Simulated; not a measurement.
dimethyl carbonate on a (001) slab of C (R-3m (No. 166)), a single plane, 1 a cell of 84.2 Å², relaxed and still whole (its atoms last):

```
CELL_PARAMETERS angstrom
9.86020 0.00000 0.00000
-4.93010 8.53918 0.00000
0.00000 0.00000 19.81851
ATOMIC_POSITIONS crystal
C 0.41667 0.33333 0.40366
C 0.41667 0.58335 0.40389
C 0.41667 0.83331 0.40415
C 0.41666 0.08331 0.40402
C 0.66671 0.33337 0.40373
C 0.66671 0.58334 0.40300
C 0.66670 0.83336 0.40380
C 0.66667 0.08331 0.40429
C 0.91662 0.33333 0.40409
C 0.91665 0.58329 0.40317
C 0.91661 0.83328 0.40304
C 0.91660 0.08327 0.40398
C 0.16660 0.33332 0.40411
C 0.16660 0.58332 0.40396
C 0.16658 0.83323 0.40333
C 0.16661 0.08328 0.40351
C 0.33330 0.16664 0.40379
C 0.33330 0.41665 0.40389
C 0.33328 0.66665 0.40408
C 0.33328 0.91660 0.40392
C 0.58337 0.16669 0.40415
C 0.58336 0.41667 0.40331
C 0.58338 0.66671 0.40348
C 0.58336 0.91665 0.40420
C 0.83332 0.16666 0.40423
C 0.83335 0.41671 0.40368
C 0.83335 0.66662 0.40287
C 0.83330 0.91664 0.40360
C 0.08326 0.16663 0.40388
C 0.08328 0.41666 0.40413
C 0.08324 0.66659 0.40345
C 0.08327 0.91658 0.40305
C 0.10796 0.90162 0.57627
O 0.99433 0.73859 0.56671
C 0.84467 0.70409 0.57483
O 0.80042 0.79645 0.58683
O 0.75309 0.54809 0.56702
C 0.58844 0.49231 0.57571
H 0.11126 0.93423 0.62943
H 0.22009 0.91352 0.56113
H 0.07994 0.97576 0.54482
H 0.53022 0.36677 0.56507
H 0.54875 0.55092 0.54045
H 0.56433 0.51327 0.62754
```

These are results of DFT PBE+D3(BJ), scalar-relativistic, plane waves, PAW, not measurements. Settings: cutoff 420 eV, Γ-centred mesh 2×2×1 on the computed 44-atom cell, Gaussian smearing of 0.05 eV; no spin polarisation. A dipole correction removes the field between periodic images along c.

It binds with 0.40 eV a molecule against the clean slab and the free molecule (no zero-point or thermal terms); its shortest contact is H–C 2.87 Å. Take first-order desorption with no barrier to adsorption, no reaction on the face and an assumed prefactor of 10^13 s⁻¹.

Problem. How long does a molecule stay at 300 K?

Solution. τ = ν⁻¹·exp(E/k_BT) with k_BT = 0.0259 eV: E/k_BT = 15.5, so τ ≈ 5×10^-7 s. At about one hit a site a second (10⁻⁶ mbar) the coverage is near τ × 1 s⁻¹, so a layer needs roughly 2×10^0 mbar.

Problem. Where does its peak lie in a desorption experiment heated at 1 K/s?

Solution. The peak obeys E/(k_B·T_p²) = (ν/β)·exp(−E/k_BT_p). Solving gives T_p ≈ 147 K (E/k_BT_p = 31.5). An error of 0.1 eV in E moves it by about 37 K, and larger molecules have larger prefactors, which lowers it.

Problem. Is this physisorption or chemisorption?

Solution. The tightest contact, C–C 3.42 Å, is 2.25 times the sum of covalent radii, and deformation and lateral interaction add up to 0.00 eV; under 0.01 e cross the plane between them. This is physisorption.

Wall times, where recorded: PBE+D3(BJ) single point (3 runs, 12 to 44 atoms), 1.7 to 8.6 s each on 4 threads; PBE+D3(BJ) cell relaxation (2 atoms), 23 s on one thread; PBE+D3(BJ) relaxation (5 runs, 12 to 44 atoms), 4.2 s to 6.5 min each on 4 threads. They ran on various AMD EPYC and Intel Xeon processors. Launch command of the longest: `dft run input.yaml --threads 4 --pin off --max-ram 10240MiB --backend cpu --events-out ev --progress --plain --runs-dir out`. This isn't a like-for-like benchmark. The hosts were shared with other jobs. The program was a development build.
